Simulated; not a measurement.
Runs of the program on NbIr. It takes space group P4/mmm (No. 123, tetragonal). The conventional cell has a = 2.850 Å, b = 2.850 Å, c = 3.861 Å, α = 90.00°, β = 90.00°, γ = 90.00°. Around Ir (site symmetry 4/mmm) lie 8 Nb at 2.79 Å and 4 Ir at 2.85 Å. Nb (site symmetry 4/mmm) has 8 Ir at 2.79 Å and 4 Nb at 2.85 Å as nearest neighbours.

```csv
task,level,potentials or basis,spin,cell,k mesh,cutoff (eV),pressure (GPa),relaxed volume (Å³/atom)
relaxation of cell and atoms,PBE,"all-electron LAPW, scalar-relativistic",off,relaxed,7 × 7 × 6,-,0.0,16.08
relaxation of cell and atoms,PBEsol,"all-electron LAPW, scalar-relativistic",off,relaxed,7 × 7 × 6,-,0.0,(b)
band structure,PBE,"all-electron LAPW, relativistic spinors","SOC, no magnetisation",as given,7 × 7 × 5,233,6.5,-
relaxation of cell and atoms,LDA,"all-electron LAPW, scalar-relativistic",off,relaxed,7 × 7 × 6,-,0.0,15.31
projected density of states,PBE,"all-electron LAPW, scalar-relativistic",off,as given,9 × 9 × 7,233,(a),-
```

Alike in all rows: smearing fermi-dirac 0.05 eV; basis error allowed 0.002 eV/atom.

Problem. Estimate the missing entries.

Solution. (a) 6.2; (b) 15.58.

Caveats: the k mesh is thin for a metal, which can move the energy by tens of meV per atom (some runs); spin-orbit coupling is left out, which moves the levels of the heavy elements (some runs).

Cost: 5 timed runs behind this (inputs of 2 atoms) needed 70 s to 6.7 min of wall time each (median 93 s), on one thread of AMD EPYC (Zen 3). Among them: LDA cell relaxation, 88 s; PBEsol cell relaxation, 93 s; PBE cell relaxation, 1.7 min; PBE band structure with spin-orbit coupling, 6.7 min. The times give a sense of scale, and aren't a controlled comparison. The hosts were shared with other jobs. The program was a development build.
